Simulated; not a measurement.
Geometry optimisation: input, command and trajectory.

```yaml
crystal:
  lattice:
    - [3.9318241345, 0.0, 0.0]
    - [0.0, 3.9318241345, 0.0]
    - [0.0, 0.0, 4.0581765413]
  atoms:
    - { symbol: Ba, position: [0.0, 0.0, -0.0042612143] }
    - { symbol: Ti, position: [0.5, 0.5, 0.478743593] }
    - { symbol: O, position: [0.5, 0.5, 0.0320673316] }
    - { symbol: O, position: [0.5, 0.0, 0.5182251449] }
    - { symbol: O, position: [0.0, 0.5, 0.5182251449] }
basis:
  ecutwfc: 420
kpoints:
  mp_grid: { grid: [8, 8, 8] }
hamiltonian:
  xc: pbe
scf:
  occupations: { method: gaussian, width: 0.02 }
output:
  forces: true
  stress: true
  eigenvalues: true
relax:
  adjacent_minimum: "off"
  f_tol: 0.01
  max_steps: 30
  cell: { stress_tol: 0.1, fix: [volume] }
```

```bash
dft run input.yaml --threads 2 --pin off --max-ram 5120MiB --backend cpu --events-out ev --progress --plain --runs-dir out
```

Computed with DFT PBE, scalar-relativistic, plane waves, PAW.

The volume is held at 0.94 times that of the relaxed cell.

Of 8 frames 7 are shown, positions in Å and forces in eV/Å; the SCF threshold varies from step to step. Steps run on the plane waves of an earlier cell, with a Pulay correction in the pressure. The basis is chosen afresh for the last frame, the zero of the energies, and at times for earlier ones too; energy and pressure step there, also at an unchanged geometry.

```xyz
5
Lattice="3.9318 0.0000 0.0000 0.0000 3.9318 0.0000 0.0000 0.0000 4.0582" Properties=species:S:1:pos:R:3:forces:R:3 pbc="T T T" step=1 free_energy_over_end_meV_per_atom=2.11 pressure_GPa=8.94
Ba    0.0000    0.0000   -0.0173    0.0000    0.0000    0.0311
Ti    1.9659    1.9659    1.9428    0.0000    0.0000    0.2814
O     1.9659    1.9659    0.1301    0.0000    0.0000   -0.3626
O     1.9659    0.0000    2.1030    0.0000    0.0000    0.0251
O     0.0000    1.9659    2.1030    0.0000    0.0000    0.0251
5
Lattice="3.9363 0.0000 0.0000 0.0000 3.9363 0.0000 0.0000 0.0000 4.0489" Properties=species:S:1:pos:R:3:forces:R:3 pbc="T T T" step=2 free_energy_over_end_meV_per_atom=1.63 pressure_GPa=8.58
Ba    0.0000    0.0000   -0.0023    0.0000    0.0000   -0.0857
Ti    1.9682    1.9682    1.9348    0.0000    0.0000    0.3559
O     1.9682    1.9682    0.1164    0.0000    0.0000   -0.2073
O     1.9682    0.0000    2.0992    0.0000    0.0000   -0.0314
O     0.0000    1.9682    2.0992    0.0000    0.0000   -0.0314
5
Lattice="3.9405 0.0000 0.0000 0.0000 3.9405 0.0000 0.0000 0.0000 4.0403" Properties=species:S:1:pos:R:3:forces:R:3 pbc="T T T" step=3 free_energy_over_end_meV_per_atom=1.03 pressure_GPa=8.29
Ba    0.0000    0.0000   -0.0063    0.0000    0.0000   -0.0338
Ti    1.9702    1.9702    1.9370    0.0000    0.0000    0.2675
O     1.9702    1.9702    0.1107    0.0000    0.0000   -0.1186
O     1.9702    0.0000    2.0964    0.0000    0.0000   -0.0575
O     0.0000    1.9702    2.0964    0.0000    0.0000   -0.0575
5
Lattice="3.9545 0.0000 0.0000 0.0000 3.9545 0.0000 0.0000 0.0000 4.0118" Properties=species:S:1:pos:R:3:forces:R:3 pbc="T T T" step=4 free_energy_over_end_meV_per_atom=0.09 pressure_GPa=7.22
Ba    0.0000    0.0000    0.0055    0.0000    0.0000   -0.0015
Ti    1.9772    1.9772    1.9580    0.0000    0.0000   -0.0426
O     1.9772    1.9772    0.0909    0.0000    0.0000    0.0339
O     1.9772    0.0000    2.0679    0.0000    0.0000    0.0052
O     0.0000    1.9772    2.0679    0.0000    0.0000    0.0052
5
Lattice="3.9532 0.0000 0.0000 0.0000 3.9532 0.0000 0.0000 0.0000 4.0144" Properties=species:S:1:pos:R:3:forces:R:3 pbc="T T T" step=5 free_energy_over_end_meV_per_atom=0.05 pressure_GPa=7.39
Ba    0.0000    0.0000    0.0030    0.0000    0.0000   -0.0012
Ti    1.9766    1.9766    1.9536    0.0000    0.0000   -0.0003
O     1.9766    1.9766    0.0949    0.0000    0.0000    0.0009
O     1.9766    0.0000    2.0714    0.0000    0.0000    0.0003
O     0.0000    1.9766    2.0714    0.0000    0.0000    0.0003
5
Lattice="3.9532 0.0000 0.0000 0.0000 3.9532 0.0000 0.0000 0.0000 4.0144" Properties=species:S:1:pos:R:3:forces:R:3 pbc="T T T" step=6 free_energy_over_end_meV_per_atom=0.00 pressure_GPa=7.40
Ba    0.0000    0.0000    0.0030    0.0000    0.0000   -0.0013
Ti    1.9766    1.9766    1.9536    0.0000    0.0000   -0.0002
O     1.9766    1.9766    0.0949    0.0000    0.0000    0.0008
O     1.9766    0.0000    2.0714    0.0000    0.0000    0.0003
O     0.0000    1.9766    2.0714    0.0000    0.0000    0.0003
5
Lattice="3.9540 0.0000 0.0000 0.0000 3.9540 0.0000 0.0000 0.0000 4.0127" Properties=species:S:1:pos:R:3:forces:R:3 pbc="T T T" step=8 free_energy_over_end_meV_per_atom=0.00 pressure_GPa=7.37
Ba    0.0000    0.0000    0.0034    0.0000    0.0000   -0.0007
Ti    1.9770    1.9770    1.9536    0.0000    0.0000   -0.0023
O     1.9770    1.9770    0.0942    0.0000    0.0000    0.0018
O     1.9770    0.0000    2.0702    0.0000    0.0000    0.0006
O     0.0000    1.9770    2.0702    0.0000    0.0000    0.0006
```

The run took 62 s on 2 threads of Arm Neoverse V1, with other jobs on the host, peak memory 0.46 GiB.